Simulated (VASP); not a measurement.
Write the native input for VASP 6.6.1 that does the following.

- Task: band structure
- Functional: PBE
- Potentials or basis: VASP PAW PBE potentials, release 64 (Sn_d, Sr_sv, O_s)
- Cutoff: 400 eV
- k mesh: 5 × 5 × 5
- Occupations: fermi-dirac, width 0.05 eV
- Spin: no spin polarisation
- Further INCAR settings: ALGO = Fast; EDIFF = 1e-06

The structure of Sr3SnO lies in POSCAR:

```
Sr3SnO
1.0
    5.1200000000      0.0000000000      0.0000000000
    0.0000000000      5.1200000000      0.0000000000
    0.0000000000      0.0000000000      5.1200000000
Sn Sr O
1 3 1
Direct
    0.0000000000      0.0000000000      0.0000000000
    0.5000000000      0.5000000000      0.0000000000
    0.5000000000      0.0000000000      0.5000000000
    0.0000000000      0.5000000000      0.5000000000
    0.5000000000      0.5000000000      0.5000000000
```

These files were run (other wordings do the same):

INCAR

```
SYSTEM = Sr3SnO
PREC = Accurate
ENCUT = 400
EDIFF = 1E-6
ISMEAR = -1
SIGMA = 0.05
LREAL = .FALSE.
LASPH = .TRUE.
NELM = 80
ALGO = Fast
ISIF = 2
LWAVE = .FALSE.
LCHARG = .FALSE.
GGA = PE
```

KPOINTS

```
regular mesh
0
G
  5 5 5
  0 0 0
```

KPOINTS_OPT

```
path GXMGRX,MR
10
line-mode
reciprocal
 0.0000000000  0.0000000000  0.0000000000  G
 0.0000000000  0.5000000000  0.0000000000  X

 0.0000000000  0.5000000000  0.0000000000  X
 0.5000000000  0.5000000000  0.0000000000  M

 0.5000000000  0.5000000000  0.0000000000  M
 0.0000000000  0.0000000000  0.0000000000  G

 0.0000000000  0.0000000000  0.0000000000  G
 0.5000000000  0.5000000000  0.5000000000  R

 0.5000000000  0.5000000000  0.5000000000  R
 0.0000000000  0.5000000000  0.0000000000  X

 0.5000000000  0.5000000000  0.0000000000  M
 0.5000000000  0.5000000000  0.5000000000  R
```

Potentials or basis: VASP PAW PBE potentials, release 64 (Sn_d, Sr_sv, O_s).

Run with:

```console
$ cat potpaw_PBE.64/Sn_d/POTCAR potpaw_PBE.64/Sr_sv/POTCAR potpaw_PBE.64/O_s/POTCAR > POTCAR
$ mpirun -np 1 vasp_std > vasp.out
```

Results of the run:

- Pressure: 1.6 GPa
- Band gap along the path: none (metal or under the smearing width)

Caveat: spin-orbit coupling is left out, which moves the levels of the heavy elements.

It took 3.7 min on 1 thread of Intel(R) Xeon(R) Platinum 8488C (Sapphire Rapids), with other jobs on the host, peak memory 0.23 GiB.
